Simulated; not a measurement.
A (110) slab of ScAs (Fm-3m (No. 225)), 6 planes, outer planes ScAs (top) and ScAs (bottom), with 12 atoms (Sc6As6) in a surface cell of A = 20.701 Å², as cut from the bulk:

```
CELL_PARAMETERS angstrom
3.82590 0.00000 0.00000
0.00000 5.41064 0.00000
0.00000 0.00000 24.56475
ATOMIC_POSITIONS crystal
Sc 0.50000 0.50000 0.30532
As 0.50000 0.00000 0.30532
Sc 0.00000 0.00000 0.38319
As 0.00000 0.50000 0.38319
Sc 0.50000 0.50000 0.46106
As 0.50000 0.00000 0.46106
Sc 0.00000 0.00000 0.53894
As 0.00000 0.50000 0.53894
Sc 0.50000 0.50000 0.61681
As 0.50000 0.00000 0.61681
Sc 0.00000 0.00000 0.69468
As 0.00000 0.50000 0.69468
```

All numbers below come from DFT PBEsol, scalar-relativistic, plane waves, PAW. Settings: cutoff 420 eV, Γ-centred mesh 9×7×1 on the computed 12-atom cell, Gaussian smearing of 0.10 eV; no spin polarisation.

Against the same 12 atoms in the bulk, the slab as cut lies 4.346 eV higher and the relaxed slab 3.909 eV higher.

Problem. Work out the surface energy before and after relaxation.

Solution. The slab has two faces, so γ = (E_slab − N·E_bulk)/(2A), the mean of both. As cut: 4.346/(2 × 20.701) = 0.1050 eV/Å², and 1 eV/Å² = 16.02 J/m², so γ = 1.68 J/m². Relaxed: 3.909/(2 × 20.701) = 0.0944 eV/Å² = 1.51 J/m². Relaxation recovers 10 % of the cost of cutting.

Problem. What is the ideal work of this cut, per area?

Solution. Griffith's ideal work is 2γ: 3.36 J/m² if the new faces stay rigid, 3.03 J/m² if they relax. One thickness was run, 6 planes, so γ can still shift with it.

Wall time of the runs, where recorded: PBEsol cell relaxation (2 atoms), 22 s; PBEsol single point (2 runs, 2 to 12 atoms), 13 s to 1.9 min each; PBEsol relaxation (12 atoms), 8.2 min. They ran on one thread (processor not recorded). The times give a sense of scale, and aren't a controlled comparison. The program was a development build.
